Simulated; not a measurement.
Crystal: NbC (Niobocarbide).

```
CELL_PARAMETERS angstrom
0.00000 2.23455 2.23455
2.23455 0.00000 2.23455
2.23455 2.23455 0.00000
ATOMIC_POSITIONS crystal
Nb 0.00000 0.00000 0.00000
C 0.50000 0.50000 0.50000
```

Below is the output of the program for this cell. Logs are shortened: lines on timing, memory, paths and dates and some standing lists are left out, and cuts for length are marked.

```text
Warning: RAYON_NUM_THREADS=2 ignored (pool sized by the plan → 2); use --threads N
Engine: dft, x86_64-unknown-linux-gnu
Pseudopotentials: kind: paw
Pseudopotential: Nb, paw, valence charge 13, recommended cutoff 420 eV (normal), Nb.paw
Pseudopotential: C, paw, valence charge 4, recommended cutoff 420 eV (normal), C.paw
Functional definition: PBE
  parameter kappa = 0.804
  parameter beta = 0.06672455060314922
  exchange = pbe_x(kappa = kappa, mu = beta*pi^2/3)
  correlation = pbe_c(beta = beta)
Crystal: 2 atoms, lattice volume = 22.315 Å³
Basis set: ecut = 420 eV, 411 PW (Γ), exchange–correlation on 48×48×48 points (8 copies of the dense FFT grid, shifted against one another)
Bands: 13, of which v1, the nominal top of the filled ones, is band 9 counted from 1 (8 counted from 0)
Symmetry: 48 space group operations
Space group: Fm-3m (ITA 225), of the structure as read, at distance tolerance 2.8e-5 Å
k-points: 47 of 1000
Non-local potential: Nb, projectors of the file, l = 0: 3, l = 1: 2, l = 2: 2, l = 3: 1
Non-local potential: C, projectors of the file, l = 0: 2, l = 1: 2, l = 2: 1
PAW form: soft (Blöchl's): semilocal exchange-correlation on the pseudo side does not see the compensation charge
PAW one-centre angular grid: Nb, 590 points (default); XC on 64 Gauss nodes
PAW one-centre angular grid: C, 110 points (default); XC on 64 Gauss nodes
Initial density: superposition of atomic densities (neutral atoms: chi_scale 0, normalization atom), corrected by the library's trained network
Initial wavefunctions: pseudopotential atomic-orbital guess
Functional: x = pbe(κ = 0.804, μ = 0.2195149727645171), c = pbe(β = 0.06672455060314922)
SCF iter   1: F=—  HF=-4804.325372 eV  |F-HF|=—  |Δ(HF+E_count)|=         —  Δρ=4.61e-3  dr2=5.94e-3  ethr=1.77e-3  ⟨swp⟩=5.8  Hψ=3303  notcnv=0
preconditioner: auto → none  [insulator: Δε(μ)=0.313 eV  Ē_g=9.395 eV  σ=0.021 eV  W_gap=0.88  n_scr=8 (ndim 8)  ℏωp=23.6 eV  f_vac=0.000  D(μ)=1.39/eV (n_scr^D=14)  ε∞_Penn≈7.3]
SCF iter   2: F=—  HF=-4804.324282 eV  |F-HF|=—  |Δ(HF+E_count)|=   1.09e-3  Δρ=2.09e-3  dr2=1.19e-3  ethr=3.49e-5  ⟨swp⟩=2.1  Hψ=1161  notcnv=0  defer=22
SCF iter   3: F=—  HF=-4804.324065 eV  |F-HF|=—  |Δ(HF+E_count)|=   2.16e-4  Δρ=1.56e-4  dr2=4.46e-6  ethr=7.02e-6  ⟨swp⟩=2.1  Hψ=726  notcnv=0  defer=22
SCF iter   4: F=—  HF=-4804.324064 eV  |F-HF|=—  |Δ(HF+E_count)|=   1.16e-6  Δρ=3.81e-5  dr2=2.16e-7  ethr=2.62e-8  ⟨swp⟩=2.5  Hψ=945  notcnv=0  defer=22
iter 5 did not close the SCF: its close was put off for the readings that it lacked (scf_convergence_deferred on its scf_iter line)
SCF iter   5: F=-4804.324064 eV  HF=-4804.324064 eV  |F-HF|=6.77e-9  |Δ(HF+E_count)|=   5.89e-8  Δρ=1.07e-5  dr2=9.85e-9  ethr=1.27e-9  ⟨swp⟩=2.1  Hψ=940  notcnv=0  defer=22
SCF iter   6: F=-4804.324064 eV  HF=-4804.324064 eV  |F-HF|=4.24e-10  |Δ(HF+E_count)|=   1.01e-8  Δρ=1.90e-6  dr2=6.10e-10  ethr=5.80e-11  ⟨swp⟩=3.5  Hψ=2153  notcnv=0
SCF 1 converged in 6 iterations: F = -4804.324064 eV  dr2 = 6.10e-10
  greatest PAW one-centre occupation: 0.998 electrons in one spin orbital (limit 2), on the Nb atom at site 0 (counted from 0), in its partial waves of l = 0
SCF converged after 6 iterations
Free energy (F): -4804.324064 eV
Harris-Foulkes:  -4804.324064 eV  (|F-HF|=4.24e-10)
Internal energy: -4804.323771 eV  (E = F + TS)
E sigma→0 (E₀):  -4804.323917 eV
Entropy (-TS):   -0.000293 eV (-0.147 meV/atom)
Fermi energy:    18.642428 eV
--- Per-component energies (eV) ---
  E_band       = -32.831676
  E_kinetic    = 484.752028
  E_local      = -700.306559  (includes V_loc(G=0)·N_el)
  E_nonlocal   = 143.776830
  E_hartree    = 213.106611
  E_xc         = -225.269253
  E_vxc        = -274.789825  (∫ρ·V_xc dr)
  E_paw        = -3171.333782  (= ΣΔE_a)
  E_vpaw       = -112.477606  (= ΣTr[D̂ρ^β])
  E_aug_tail   = 0.000013  (compensation charges beyond the density's cutoff)
  E_ewald      = -1549.049658
  E_smearing   = -0.000293  (= −TS)
  E_closure    = 0.000000  (closes the sum)
  Σ components = -4804.324064   (vs F -4804.324064, Δ=0.00e0)
--- Forces (eV/Å), atoms counted from 1 ---
  atom   1  Nb    -0.00000000    -0.00000000     0.00000000
  atom   2  C      0.00000000     0.00000000     0.00000000
  max |Σ_I F_I| component: 5.92e-31 eV/Å
--- Stress (GPa, compression-positive) ---
        3.166436       0.000000      -0.000000
       -0.000000       3.166436       0.000000
        0.000000       0.000000       3.166436
  P = ⅓ Tr σ = 3.1664 GPa (31.664 kbar)
--- Band table (eV; the first three rows and the last of 47) ---
  k-point 0: bands = ["-36.9342", "-12.6547", "-12.6547", "-12.6547", "5.3665", "17.4905", "17.4905", "17.4905", "18.5784", "18.5784", "18.5784", "19.1549", "19.1549"]
  k-point 1: bands = ["-36.9240", "-12.7402", "-12.6626", "-12.6626", "5.6176", "16.5163", "16.8765", "16.8765", "17.9855", "17.9855", "19.0782", "20.8598", "20.8598"]
  k-point 2: bands = ["-36.8973", "-12.9586", "-12.6833", "-12.6833", "6.3144", "14.9378", "15.5413", "15.5413", "18.5806", "18.5806", "19.6426", "23.0190", "23.0190"]
  k-point 46: bands = ["-36.7909", "-13.2400", "-13.1009", "-12.9569", "7.4144", "14.3761", "14.4131", "14.5270", "19.5638", "21.0265", "22.0415", "23.5584", "24.5386"]
```

Question: What input gives this log?

Answer: Single point with PBE, no spin polarisation. The files as run (others can give the same):

input.yaml
```yaml
crystal:
  lattice:
    - [0.0, 2.23455, 2.23455]
    - [2.23455, 0.0, 2.23455]
    - [2.23455, 2.23455, 0.0]
  atoms:
    - { symbol: Nb, position: [0.0, 0.0, 0.0] }
    - { symbol: C, position: [0.5, 0.5, 0.5] }
hamiltonian:
  xc: pbe
  pseudopotentials: { kind: paw }
kpoints:
  mp_grid: { grid: [10, 10, 10] }
scf:
  occupations: { method: gaussian, width: 0.021 }
output:
  forces: true
  stress: true
  eigenvalues: true
```

Potentials or basis: built-in PAW.
Launch:
```console
$ dft run input.yaml --threads 2 --pin off --max-ram 5632MiB --backend cpu --events-out ev --progress --plain --runs-dir out
```

The PBE single point behind this (2 atoms in its input) took 0.28 s on 2 threads of AMD EPYC 9R45 (Zen 5), with a peak memory of 0.34 GiB. The host was shared, so the time is rough. The program was a development build.
